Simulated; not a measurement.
# ZrZnN2: the cost of one run

Computed with an electronic-structure code (DFT PBE, scalar-relativistic, plane waves, PAW, unless a step's input says otherwise).

### Step 1. Starting point

Symmetry: P3m1, No. 156, trigonal system. The conventional cell has a = 3.281 Å, b = 3.281 Å, c = 5.282 Å, α = 90.00°, β = 90.00°, γ = 120.00°. Around Zr (site symmetry 3m) lie 6 N at 2.13 to 2.33 Å. Around Zn (site symmetry 3m) lie 4 N at 1.94 to 2.14 Å. N (site symmetry 3m) is surrounded by 3 Zn at 2.14 Å and 3 Zr at 2.33 Å. Around N (site symmetry 3m) lie 1 Zn at 1.94 Å and 3 Zr at 2.13 Å.

Coordinates:

```xyz
16
Lattice="-1.6406 -2.8417 -5.2823 -1.6406 -2.8417 5.2823 -3.2813 5.6833 0.0000" Properties=species:S:1:pos:R:3 pbc="T T T"
Zr   -3.2813    0.0000   -5.2710
Zr   -1.6406   -2.8417   -5.2710
Zr   -3.2813    0.0000    0.0113
Zr   -1.6406   -2.8417    0.0113
Zn   -4.9219    0.9472   -2.9051
Zn   -3.2813   -1.8944   -2.9051
Zn   -4.9219    0.9472    2.3772
Zn   -3.2813   -1.8944    2.3772
N    -1.6406   -0.9472    1.3760
N    -3.2813    1.8944    1.3760
N    -3.2813   -3.7889    1.3760
N    -4.9219   -0.9472    1.3760
N    -4.9219    0.9472   -0.9649
N    -3.2813   -1.8944   -0.9649
N    -3.2813    3.7889   -0.9649
N    -1.6406    0.9472   -0.9649
```

It goes back to an entry of the Materials Project, which need not be the stable form.

No relaxation comes first: the listed cell is the starting point.

### Step 2. Reference: the perfect supercell

Input file input.yaml:

```yaml
crystal:
  lattice:
    - [-1.6406276383, -2.8416504257, -5.28227338]
    - [-1.6406276383, -2.8416504257, 5.28227338]
    - [-3.2812552764, 5.6833008515, 0.0]
  atoms:
    - { symbol: Zr, position: [0.99893466, 0.00106534, 0.5] }
    - { symbol: Zr, position: [0.99893466, 0.00106534, 0.0] }
    - { symbol: Zr, position: [0.49893466, 0.50106534, 0.5] }
    - { symbol: Zr, position: [0.49893466, 0.50106534, 0.0] }
    - { symbol: Zn, position: [0.9416525767, 0.3916807567, 0.8333333333] }
    - { symbol: Zn, position: [0.9416525767, 0.3916807567, 0.3333333333] }
    - { symbol: Zn, position: [0.4416525767, 0.8916807567, 0.8333333333] }
    - { symbol: Zn, position: [0.4416525767, 0.8916807567, 0.3333333333] }
    - { symbol: "N", position: [0.2030896433, 0.4635770233, 0.1666666667] }
    - { symbol: "N", position: [0.2030896433, 0.4635770233, 0.6666666667] }
    - { symbol: "N", position: [0.7030896433, 0.9635770233, 0.1666666667] }
    - { symbol: "N", position: [0.7030896433, 0.9635770233, 0.6666666667] }
    - { symbol: "N", position: [0.7580047817, 0.5753285517, 0.8333333333] }
    - { symbol: "N", position: [0.7580047817, 0.5753285517, 0.3333333333] }
    - { symbol: "N", position: [0.2580047817, 0.0753285517, 0.8333333333] }
    - { symbol: "N", position: [0.2580047817, 0.0753285517, 0.3333333333] }
  symmetry: { detect: false }
basis:
  ecutwfc: 420
kpoints:
  mp_grid: { grid: [2, 2, 2], shift: [0.5, 0.5, 0.5] }
hamiltonian:
  xc: pbe
scf:
  occupations: { method: gaussian, width: 0.1 }
output:
  forces: true
  stress: true
  eigenvalues: true
```

Run with:

```bash
dft run input.yaml --threads 4 --pin off --max-ram 5120MiB --backend cpu --events-out ev --progress --plain --runs-dir out
```

What time and memory should one allow on 4 threads of an x86-64 CPU, shared host?

About 2.5 s, with a peak of 0.72 GiB.
